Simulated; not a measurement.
CaHCl:

```
Ca Cl H
1.0
     3.85100    0.00000    0.00000
     0.00000    3.85100    0.00000
     0.00000    0.00000    6.86100
Ca Cl H
2 2 2
Direct
  0.50000 0.00000 0.85400
  0.00000 0.50000 0.14600
  0.50000 0.00000 0.30500
  0.00000 0.50000 0.69500
  0.50000 0.50000 0.00000
  0.00000 0.00000 0.00000
```

- Program: an electronic-structure code
- Task: relaxation of cell and atoms
- Functional: PBEsol
- Potentials or basis: built-in PAW
- Cutoff: 420 eV (not typed: the program's choice for these potentials)
- k mesh: 7 × 7 × 4
- Occupations: fermi-dirac, width 0.05 eV
- Spin: no spin polarisation

At the start: volume 16.96 Å³/atom.

How do energy, volume and symmetry change on relaxing?

It ends after 8 steps and the volume is 16.04 Å³/atom (-5.4 %); space group P4/nmm (No. 129, to 0.05 Å).

The path:
```tsv
step	energy change (eV)	largest force (eV/Å)	volume (Å³)
1	0.0000	1.1061	101.75
2	-0.2837	0.5227	103.41
3	-0.4719	0.0777	98.58
4	-0.4782	0.0582	95.77
5	-0.4815	0.0441	96.19
6	-0.4821	0.0271	96.12
7	-0.4823	0.0029	96.25
8	-0.4813	0.0028	96.25
```

Final structure:
```
CELL_PARAMETERS angstrom
3.77389 0.00000 0.00000
0.00000 3.77389 0.00000
0.00000 0.00000 6.75790
ATOMIC_POSITIONS crystal
Ca 0.50000 0.00000 0.80635
Ca 0.00000 0.50000 0.19365
Cl 0.50000 0.00000 0.34794
Cl 0.00000 0.50000 0.65206
H 0.50000 0.50000 0.00000
H 0.00000 0.00000 0.00000
```

Caveat: the plane-wave basis is chosen anew once the cell has moved, so the energies of steps on either side of that aren't comparable; the PAW data sets come from PBE, with cores solved anew for the run's functional, which leaves a small shift of forces and pressure.

Time and hardware: a run of the PBEsol cell relaxation behind this (6 atoms in its input) needed 24 s (wall time) on one thread of Intel Xeon at 2.3 GHz, with a peak memory of 0.41 GiB. Command: `dft run input.yaml --threads 1 --pin off --max-ram 3584MiB --backend cpu --events-out ev --progress --plain --runs-dir out`. The host was shared with other jobs. The program was a development build.
